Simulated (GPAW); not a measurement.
# Ti4S5 in GPAW: the effect of functional

The system is Ti4S5, a slab with vacuum.

```
S Ti
1.0
     3.26717    0.00000    0.00000
    -1.63359    2.82945    0.00000
     0.00000    0.00000   27.86825
S Ti
5 4
Direct
  0.00000 0.00000 0.26912
  0.00000 0.00000 0.38456
  0.00000 0.00000 0.50000
  0.00000 0.00000 0.61544
  0.00000 0.00000 0.73088
  0.66667 0.33333 0.32684
  0.66667 0.33333 0.44228
  0.66667 0.33333 0.55772
  0.66667 0.33333 0.67316
```

The cell isn't the ideal one: the (0 0 1) slab of TiS, cut from the database cell, not relaxed.

Alike in all runs:

* Program: GPAW 26.7.0
* Task: single point
* Cutoff: 450 eV
* Basis: pw
* k mesh: 9 × 9 × 1
* Occupations: fermi-dirac, width 0.05 eV
* Spin: no spin polarisation

```csv
functional,potentials or basis,largest force (eV/Å),work function (eV)
LDA,the program's PAW data sets (release 1.2.1) made for this functional,2.03,6.30
PBEsol,PAW data sets generated in the run's folder for this functional,2.02,6.11
RPBE,the program's PAW data sets (release 1.2.1) made for this functional,2.13,5.97
vdW-DF-cx,GPAW PAW data sets (gpaw-data 1.2.1),?,?
BEEF-vdW,GPAW PAW data sets (gpaw-data 1.2.1),2.13,6.40
revPBE,the program's PAW data sets (release 1.2.1) made for this functional,2.12,5.97
WC,PAW data sets generated in the run's folder for this functional,2.04,6.10
```

Question: What does the run with functional vdW-DF-cx give?

Answer: Largest force 2.03 eV/Å; work function 6.19 eV.

Caveats: the PAW data sets were made with another functional, which shifts forces and pressure a little (some runs).

Runs at the PBE level aren't shown here.

Wall times with 9 atoms in the input: LDA single point, 2.2 min; vdW-DF-cx single point, 2.3 min; WC single point, 2.3 min; revPBE single point, 2.3 min; PBEsol single point, 2.3 min; BEEF-vdW single point, 2.6 min; RPBE single point, 3.4 min. They ran on one thread of Arm Neoverse V1. This isn't a like-for-like benchmark. The hosts were shared with other jobs.
